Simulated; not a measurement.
# WSCl4, a database entry at a rescaled volume

```yaml
crystal:
  lattice:
    - [8.33225, 0.00000, 0.00000]
    - [-2.22144, 5.71539, 0.00000]
    - [-1.72118, -0.14227, 6.75096]
  atoms:
    - { symbol: W, position: [0.78270, 0.13530, 0.24670] }
    - { symbol: W, position: [0.21730, 0.86470, 0.75330] }
    - { symbol: Cl, position: [0.52990, 0.08070, 0.26460] }
    - { symbol: Cl, position: [0.47010, 0.91930, 0.73540] }
    - { symbol: Cl, position: [0.08230, 0.11620, 0.34750] }
    - { symbol: Cl, position: [0.91770, 0.88380, 0.65250] }
    - { symbol: S, position: [0.70670, 0.30790, 0.96850] }
    - { symbol: S, position: [0.29330, 0.69210, 0.03150] }
    - { symbol: Cl, position: [0.71350, 0.45020, 0.44780] }
    - { symbol: Cl, position: [0.28650, 0.54980, 0.55220] }
    - { symbol: Cl, position: [0.89630, 0.75070, 0.15640] }
    - { symbol: Cl, position: [0.10370, 0.24930, 0.84360] }
```

Method: PBE, no spin polarisation; PAW, plane waves to 420 eV, 3×3×3 (shifted by 0.5, 0.5, 0 steps) mesh, fermi-dirac occupations (width 0.0201 eV), atoms fixed.

**Question.** What do density and ELF say about some of the short contacts?

**Answer.** W–Cl at 2.04 Å: least valence density 1.23 e/Å³ and ELF 0.45 there. Cl–Cl at 2.46 Å: least valence density 0.41 e/Å³ and ELF 0.25 there. Cl–S at 2.82 Å: least valence density 0.22 e/Å³ and ELF 0.24 there. W–S at 2.21 Å is left out, since its least density falls inside a PAW sphere. Both are smooth PAW fields, read partly inside the augmentation spheres.

**Question.** Is there a gap?

**Answer.** It is a metal on this mesh, though the bands barely overlap, with about 8 states/eV a cell as the mean within 0.25 eV of the Fermi level, mostly W d (48 %) and Cl p (44 %).

**Question.** Where is the largest force?

**Answer.** The largest is on Cl3 (and as large on other atoms): 5.98 eV/Å, components (-4.73, -3.48, 1.12). It makes 152° with the line to a nearest neighbour, W1 at 2.04 Å, pointing away from it.

**Question.** Is it stable against the elements?

**Answer.** 0.32 eV an atom against the elements' usual phases (free molecules for gases, crystals otherwise, with no correction for O₂ or N₂), so at this geometry it isn't bound against them. Relaxing would lower it.

**Question.** Is the cell too large or too small?

**Answer.** The pressure is 4.3 GPa (compression positive), so with the atoms held at these fractions the cell would first expand; the forces are large, so a full relaxation may end otherwise. The principal stresses -8.6, 5.2, 16.3 GPa differ, so its shape would change too.

Origin: a database entry at a rescaled volume. Caveats: many states at the Fermi level without spin polarisation, so a magnetic state may lie lower; forces this large suggest misplaced atoms in the database entry; the k mesh is coarse if the cell is a metal; atoms or cell far from equilibrium.

The run behind this (12 atoms in its input) took 16 s on one thread (processor not recorded). The program was a development build.
